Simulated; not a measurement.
The system is Mg.

```
Mg
1.0
     3.20930    0.00000    0.00000
    -1.60465    2.77934    0.00000
     0.00000    0.00000    5.21030
Mg
2
Direct
  0.66667 0.33333 0.75000
  0.33333 0.66667 0.25000
```

- Program: an electronic-structure code
- Task: relaxation of cell and atoms
- Functional: RPBE
- Dispersion: D3(BJ)
- Potentials or basis: all-electron LAPW, scalar-relativistic
- Basis error allowed: 0.001 eV/atom
- k mesh: 10 × 10 × 5
- Occupations: fermi-dirac, width 0.05 eV
- Spin: no spin polarisation

At the start: volume 23.24 Å³/atom.

Q: How do energy, volume and symmetry change on relaxing?

A: Over 7 steps the energy falls by 347.9 meV/atom and the volume is 16.78 Å³/atom (-27.8 %); space group P6_3/mmc (No. 194, to 0.05 Å).

The path:
```
step  energy change (eV)  largest force (eV/Å)  volume (Å³)
   1              0.0000                0.0000        46.47
   2             -0.4597                0.0000        40.19
   3             -0.6906                0.0000        34.43
   4             -0.6954                0.0000        33.34
   5             -0.6958                0.0000        33.58
   6             -0.6958                0.0000        33.57
   7             -0.6958                0.0000        33.57
```

Final structure:
```xyz
2
Lattice="2.8749 0.0000 0.0000 -1.4374 2.4897 0.0000 0.0000 0.0000 4.6899" Properties=species:S:1:pos:R:3 pbc="T T T"
Mg    1.4374    0.8299    3.5174
Mg    0.0000    1.6598    1.1725
```

Caveat: the volume moved by over 15 %; the volume moved by -28 % from the deposited cell, more than functionals usually miss.

The RPBE+D3(BJ) cell relaxation behind this (2 atoms in its input) took 14 s (wall time) on one thread of Arm Neoverse N1, with a peak memory of 0.22 GiB. Command: `dft run input.yaml --threads 1 --pin off --max-ram 3072MiB --backend cpu --events-out ev --progress --plain --runs-dir out`. The host was shared, so the time is rough. The program was a development build.
